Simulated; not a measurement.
Property card for YPd3

Level of theory: DFT r2SCAN, scalar-relativistic, plane waves, PAW.

Plane waves to 500 eV, a k mesh through Γ of 10×10×10 on the computed 4-atom cell and Gaussian smearing (0.10 eV); no spin polarisation.

The structure is relaxed at this level of theory with its symmetry kept. Whether it is the stable form of this composition wasn't checked.

It takes space group Pm-3m (No. 221, cubic). The conventional cell has a = 4.095 Å, b = 4.095 Å, c = 4.095 Å, α = 90.00°, β = 90.00°, γ = 90.00°. Y (site symmetry m-3m) is surrounded by 12 Pd at 2.90 Å. Around Pd (site symmetry 4/mmm) lie 4 Y at 2.90 Å and 8 Pd at 2.90 Å.

- Volume per atom: 17.17 Å³
- Generalised Kohn–Sham band gap: none (metal)
- Density of states at the Fermi level: 1.15 states/eV per cell
- Löwdin character within 0.5 eV of the Fermi level: Pd 4d 55 %, Y 4d 22 %, Y 5s 13 %, unprojected 10 %
- Bulk modulus: 137 GPa
- Its pressure derivative: 4.8
- Bader charges (e): Y (1 in the cell) 1.73, Pd (3 in the cell) -0.58

Cost: 6 runs of about 3.8 core-minutes in all, on Arm Neoverse V1 (shared hosts).